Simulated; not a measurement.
CaMn2P2:

```
Mn Ca P
1.0
     3.79455    0.00000    0.00000
    -1.89728    3.28618    0.00000
     0.00000    0.00000    6.78174
Mn Ca P
2 1 2
Direct
  0.66667 0.33333 0.38335
  0.33333 0.66667 0.61665
  0.00000 0.00000 0.00000
  0.33333 0.66667 0.28199
  0.66667 0.33333 0.71801
```

The cell is a database's computed one.

Program: an electronic-structure code. Alike in all runs: task single point; level PBEsol; potentials or basis built-in PAW; cell as given; k mesh 6 × 6 × 3; cutoff (eV) 420; smearing fermi-dirac 0.05 eV.

Order these runs on this cell by their pressure, lowest first.
A. spin collinear, ferromagnetic start
B. spin off
C. spin collinear, random start

B (-9.6 GPa), A (-5.1 GPa), C (-1.0 GPa).

Caveats: the PAW data sets come from PBE, with cores solved anew for the run's functional, which leaves a small shift of forces and pressure.

Runs at the PBE level aren't shown here.

Timing: 3 timed runs behind this (PBEsol single point; inputs of 5 atoms) took 1.5 to 7.7 s of wall time each, on 2 threads of Arm Neoverse V2. The hosts were shared, and the program was a development build.
